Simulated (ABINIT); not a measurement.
The system is Ir.

```
Ir
1.0
     0.00000    1.91560    1.91560
     1.91560    0.00000    1.91560
     1.91560    1.91560    0.00000
Ir
1
Direct
  0.00000 0.00000 0.00000
```

Program: ABINIT 10.8.3 (patched build). Alike in all runs: potentials or basis JTH PAW PBE v2.0; cell as given; smearing fermi-dirac 0.05 eV.

Question: Order these runs on this cell by their pressure, lowest first.
A. level AM05; spin off; k mesh 12 × 12 × 12; cutoff (eV) 463; fine-grid cutoff 925.187 eV
B. level revPBE; spin SOC, no magnetisation; k mesh 12 × 12 × 12; cutoff (eV) 463; fine-grid cutoff 925.187 eV
C. level rPW86PBE; spin SOC, no magnetisation; k mesh 12 × 12 × 12; cutoff (eV) 463; fine-grid cutoff 925.187 eV
D. level SCAN; spin off; k mesh 12 × 12 × 12; cutoff (eV) 544; fine-grid cutoff 1088.46 eV
E. level PBEsol; spin off; k mesh 16 × 16 × 16; cutoff (eV) 463; fine-grid cutoff 925.187 eV

Answer: D (-8.0 GPa), A (-3.3 GPa), E (0.8 GPa), B (16.0 GPa), C (29.9 GPa).

Caveats: the PAW data sets were made with another functional, which shifts forces and pressure a little (some runs); the pressure on the cell as given is tens of GPa (some runs); so large a pressure means that the cell lies far from this level's equilibrium, or that cutoff or potentials fall short (some runs); the potentials were made for another functional, which shifts forces and pressure (some runs).

Runs at the PBE level aren't shown here.

Wall-clock times: PBEsol single point, 15 s; AM05 band structure, 16 s; rPW86PBE band structure with spin-orbit coupling, 75 s; revPBE band structure with spin-orbit coupling, 83 s; SCAN band structure, 83 s. They ran on one thread of Arm Neoverse V2. Launch command: `abinit run.abi > log 2>&1`. This isn't a like-for-like benchmark. The hosts were shared, so the times are rough.
